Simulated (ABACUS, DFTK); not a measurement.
Given: the input of a run of DFTK 0.8.2 on HgF2. 

Contents of run.jl:

```julia
using DFTK
using PseudoPotentialData
using Unitful, UnitfulAtomic
using LinearAlgebra, Printf
include("save.jl")
disable_threading()

# lattice vectors are the columns
lattice = austrip(1u"Å") * [           0.0           2.77           2.77;
                     2.77            0.0           2.77;
                     2.77           2.77            0.0]
symbols   = [:Hg, :F, :F]
positions = [[0.0, 0.0, 0.0],
             [0.75, 0.75, 0.75],
             [0.25, 0.25, 0.25]]
pseudopotentials = PseudoFamily("dojo.nc.sr.pbesol.v0_4_1.standard.upf")
elements = Dict(s => ElementPsp(s, pseudopotentials) for s in unique(symbols))
atoms    = [elements[s] for s in symbols]

build_model(lattice, positions; symmetries=true) =
    model_DFT(lattice, atoms, positions;
              functionals=PBEsol(),
              temperature=austrip(0.05u"eV"),
              smearing=Smearing.FermiDirac(),
              symmetries)
Ecut  = 42.0  # hartree
kgrid = [8, 8, 8]
tol   = 1e-6
to_GPa = ustrip(uconvert(u"GPa", 1u"hartree/bohr^3"))

model = build_model(lattice, positions)
basis = PlaneWaveBasis(model; Ecut, kgrid)
display(basis)
scfres = self_consistent_field(basis;
                               tol,
                               nbandsalg=AdaptiveBands(model; n_bands_converge=22))
display(scfres.energies)
@printf "Fermi level: %.6f eV\n" ustrip(auconvert(u"eV", something(scfres.εF, NaN)))
forces = compute_forces_cart(scfres)
println("Forces (eV/Å)")
for (s, f) in zip(symbols, forces)
    @printf "%-3s %12.6f %12.6f %12.6f\n" s ustrip.(auconvert.(u"eV/Å", f))...
end
stress = compute_stresses_cart(scfres)
println("Stress (GPa)")
display(round.(stress * to_GPa; digits=4))
println("Levels at the first k-point (eV): ", round.(ustrip.(auconvert.(u"eV", scfres.eigenvalues[1][1:scfres.n_bands_converge])); digits=4))
save_scf!(scfres; forces, stress)
```

Potentials or basis: dojo.nc.sr.pbesol.v0_4_1.standard.upf (PBEsol).

Launch:

```console
$ julia --threads=1 run.jl  # save.jl only writes the numbers to a file and isn't shown; printed stress counts tension as positive
```

Problem. What does the same run look like in ABACUS 3.10.1? Potentials or basis there: PseudoDojo NC SR 0.4.1 PBEsol standard, plane waves, cutoff 1143 eV.

Solution. As run (cutoffs and basis follow the program's own potentials, and thresholds, step limits or extra output files can differ):

INPUT

```
INPUT_PARAMETERS
suffix              HgF2
calculation         scf
basis_type          pw
pseudo_dir          ./
symmetry            1
dft_functional      pbesol
ecutwfc             84
pseudo_rcut         7
nspin               1
nbands              21
ks_solver           dav
smearing_method     fd
smearing_sigma      0.00367493
scf_thr             1e-08
scf_nmax            100
mixing_type         broyden
mixing_beta         0.7
cal_force           1
cal_stress          1
out_chg             1
out_pot             2
out_elf             1
```

The input STRU:

```
ATOMIC_SPECIES
Hg 200.5920 Hg.upf
F 18.9984 F.upf

LATTICE_CONSTANT
1.8897261246

LATTICE_VECTORS
0.0000000000 2.7700000000 2.7700000000
2.7700000000 0.0000000000 2.7700000000
2.7700000000 2.7700000000 0.0000000000

ATOMIC_POSITIONS
Direct

Hg
0.0
1
0.0000000000 0.0000000000 0.0000000000 1 1 1

F
0.0
2
0.7500000000 0.7500000000 0.7500000000 1 1 1
0.2500000000 0.2500000000 0.2500000000 1 1 1
```

KPT

```
K_POINTS
0
Gamma
8 8 8 0 0 0
```

Potentials or basis: PseudoDojo NC SR 0.4.1 PBEsol standard, plane waves.

Command:

```bash
$ OMP_NUM_THREADS=1 mpirun -np 4 abacus > log
```

Both were run:

|  | DFTK | ABACUS |
| --- | --- | --- |
| Pressure | -0.4 GPa | -0.4 GPa |

Pressure is positive in compression.

Wall times with 3 atoms in the input: PBEsol single point in ABACUS, 7.8 s on 4 MPI ranks of Intel Xeon 6975P-C (Granite Rapids). The hosts were shared with other jobs.
